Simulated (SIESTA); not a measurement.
**BaF2 under changes of volume**

One of the cells (17.812 Å³/atom); the others are scaled copies at fixed shape and fractional positions:

```
CELL_PARAMETERS angstrom
4.45539 0.00000 0.00000
-2.22770 3.85848 0.00000
0.00000 0.00000 6.21667
ATOMIC_POSITIONS crystal
Ba 0.66667 0.33333 0.75000
Ba 0.33333 0.66667 0.25000
F 0.33333 0.66667 0.75000
F 0.66667 0.33333 0.25000
F 0.00000 0.00000 0.00000
F 0.00000 0.00000 0.50000
```

The cell comes from a database or a generator and needn't be the stable form of this composition.

```yaml
Program: SIESTA 5.4.2
Functional: LDA
Potentials_or_basis: PseudoDojo 0.4 standard (LDA files)
Basis: DZP (energy shift 0.003 Ry; two zetas on semicore shells; d shell added on Ba)
Grid_cutoff: 800 Ry
Energy_shift: 0.003 Ry
k_mesh: 5 × 5 × 4
Occupations: fermi-dirac, width 0.05 eV
Spin: no spin polarisation
```

| volume (Å³/atom) | energy over the lowest point (meV/atom) | pressure (GPa) | gap on the mesh (eV) |
| --- | --- | --- | --- |
| 16.743 | 0.00 | -4.2 | 5.87 |
| 17.099 | 10.89 | -5.6 | 5.74 |
| 17.456 | 24.60 | -6.7 | 5.62 |
| 17.812 | 40.70 | -7.7 | 5.50 |
| 18.168 | 58.90 | -8.6 | 5.38 |
| 18.524 | 78.90 | -9.4 | 5.27 |
| 18.881 | ? | ? | ? |

Question: What does the run at 18.881 Å³/atom give?

Answer: Energy over the lowest point 100.46 meV/atom; pressure -10.0 GPa; gap on the mesh 5.16 eV.

Worked out: A Birch-Murnaghan fit of order 3 (a polynomial in V^(-2/3)) to the other rows has no minimum within the range. It gives 100.53 meV/atom at 18.881 Å³/atom, against the run's 100.46, and -dE/dV = -10.0 GPa, against -10.0. A straight line through the other rows of the gap, of slope -5.94 eV per unit of ln V (its deformation potential), extrapolates to 5.15 eV, against the run's 5.16.

Energies are extrapolated to zero smearing.

Caveats: this set's barium file shifts pressures by up to 1 GPa against other sets; spin-orbit coupling is left out, which moves the levels of the heavy elements; the basis of atomic orbitals isn't converged, which shifts pressures, moduli and gaps; an odd mesh through Γ misses points on the zone boundary, where band edges often lie (some runs).

Time and hardware: 7 timed runs behind this (LDA single point; inputs of 6 atoms) took 55 to 66 s of wall time each (median 59 s), on one thread of Intel Xeon 6975P-C (Granite Rapids). Launch command of the longest: `siesta < BaF2.fdf > BaF2.out 2>&1`. The hosts were shared with other jobs, which can slow a run.
